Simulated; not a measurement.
**La2CN3Cl: Coordination and ¹⁴N quadrupole coupling**

Cell: a computed structure from the Materials Project (it need not be an observed phase), atoms as given.

Space group Cmmm (No. 65); a = 9.6661, b = 13.4743, c = 3.9593 Å.

| site | Wyckoff | site symmetry | x | y | z |
| --- | --- | --- | --- | --- | --- |
| La1 | 4h | 2mm | 0.7873 | 0.0000 | 0.5000 |
| La2 | 4i | m2m | 0.5000 | 0.8622 | 0.0000 |
| C | 4f | ..2/m | 0.2500 | 0.2500 | 0.5000 |
| N7 | 4g | 2mm | 0.3443 | 0.0000 | 0.0000 |
| N9 | 8q | ..m | 0.3280 | 0.1773 | 0.5000 |
| Cl | 4i | m2m | 0.5000 | 0.3781 | 0.0000 |

One atom of each set is listed; the run and its k-mesh use a cell of 14 atoms with edges of 8.29, 8.29, 3.96 Å.

Computed with an electronic-structure code: DFT, PBE, plane waves and PAW, scalar-relativistic, 420 eV cutoff, Γ-centred 4×4×7 k-points, Fermi–Dirac smearing 0.02 eV.

Q(¹⁴N) = 20.44 mb.

Task: Rank these N sites by |C_Q|, smallest first.
A. N7: 4 La at 2.35–2.39 Å
B. N9: 1 C at 1.24 Å; also 3 La at 2.64 Å

Result: A (0.400 MHz, η = 0.11), B (0.742 MHz, η = 0.32).

At N9 V_zz points along its bond to C (within 2°). Like point charges on the first shell alone (each adding as 1/d³) would give the same order.

Without spin–orbit coupling (the program notes it for La) the gradients can shift by some per cent, and by up to a factor of two, as the program warns.

The run behind this (14 atoms in its input) took 57 s on one thread of Arm Neoverse V1. Launch command: `dft run input.yaml --threads 1 --pin off --max-ram 2560MiB --backend cpu --events-out ev --progress --plain --runs-dir out`. The host was shared with other jobs. The program was a development build.
